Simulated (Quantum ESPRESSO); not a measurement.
## TiMo: equation of state with PBEsol

Crystal: TiMo.

```
Mo Ti
1.0
     1.59357   -2.36042    0.00000
     1.59357    2.36042    0.00000
     0.00000    0.00000    4.25072
Mo Ti
1 1
Direct
  0.00000 0.00000 0.00000
  0.50000 0.50000 0.50000
```

The cell comes from a database or a generator and needn't be the stable form of this composition.

| Property | Result |
| --- | --- |
| Program | Quantum ESPRESSO 7.5 |
| Task | equation of state |
| Functional | PBEsol |
| Potentials or basis | GBRV 1.5 PBEsol |
| Cutoff | 612 eV |
| Density cutoff | 4898 eV |
| k mesh | 10 × 10 × 6 |
| Occupations | fermi-dirac, width 0.05 eV |
| Spin | no spin polarisation |

```json
{
 "Equilibrium volume": "15.38 Å³/atom",
 "Bulk modulus at fixed shape and positions": "188 GPa",
 "Pressure derivative of the bulk modulus": "3.8"
}
```

Energy against volume, from the lowest point:
| volume (Å³/atom) | energy (meV/atom) |
| --- | --- |
| 15.030 | 4.93 |
| 15.350 | 0.00 |
| 15.669 | 2.96 |
| 15.989 | 13.06 |
| 16.309 | 29.64 |
| 16.629 | 52.08 |
| 16.948 | 79.81 |

All runs of the series together: 3.6 min on 2 threads of AMD EPYC 7R43 64-Core Processor (Zen 3), on a shared host.

Caveat: the cell was scaled at fixed shape and fractional positions, which overstates the stiffness of a crystal with free parameters, most of all of layers and chains.
